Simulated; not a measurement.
# Polymorphs of TiRh₃

All numbers below come from DFT r2SCAN, scalar-relativistic, plane waves, PAW. All cells share a 500 eV cutoff and Γ-centred k meshes spaced at most 0.3 Å⁻¹ (0.19 for metals, 2π included).

Temperature and zero-point effects are left out. Only the structures computed here compete, so a lower one can exist. The k mesh leaves about 4 meV/atom of noise in metals. No run is spin-polarised.

```csv
#,started from,space group,atoms,V (Å³/atom),ΔE (meV/atom),gap on mesh (eV)
1,database cell,Pm-3m (No. 221),4,13.9,0,0.00
2,BiF3 (D0_3) type,Fm-3m (No. 225),4,14.4,390,0.00
3,A15 type,Pm-3n (No. 223),8,14.5,396,0.00
```

The lowest structure: Space group Pm-3m (No. 221), cubic, a = 3.821 Å. Ti has 12 Rh at 2.70 Å; Rh has 4 Ti at 2.70 Å and 8 Rh at 2.70 Å. Its energy against the elements is -0.67 eV/atom. Formation energies are uncorrected and refer to the lowest elemental structures computed at the same level.

```xyz
4
Lattice="3.8206 0.0000 0.0000 0.0000 3.8206 0.0000 0.0000 0.0000 3.8206" Properties=species:S:1:pos:R:3 pbc="T T T"
Ti    0.0000    0.0000    0.0000
Rh    0.0000    1.9103    1.9103
Rh    1.9103    0.0000    1.9103
Rh    1.9103    1.9103    0.0000
```

The second: Space group Fm-3m (No. 225), cubic, a = 6.126 Å. Ti is coordinated by 8 Rh at 2.65 Å and 6 Rh at 3.06 Å; Rh on Wyckoff site b (1 atom of the primitive cell) has 8 Rh at 2.65 Å and 6 Ti at 3.06 Å; Rh on Wyckoff site c (2 atoms of the primitive cell) has 4 Rh at 2.65 Å, 4 Ti at 2.65 Å and 6 Rh at 3.06 Å.

Time and hardware: 8 of the runs behind this took 7.6 s to 2.2 min of wall time each (median 62 s), on 1 to 4 threads of Arm Neoverse V1 or Arm Neoverse V2 (where recorded). Launch command of the longest: `dft run input.yaml --threads 1 --pin off --max-ram 3072MiB --backend cpu --events-out ev --progress --plain --runs-dir out`. Some hosts were shared, and the program was a development build.
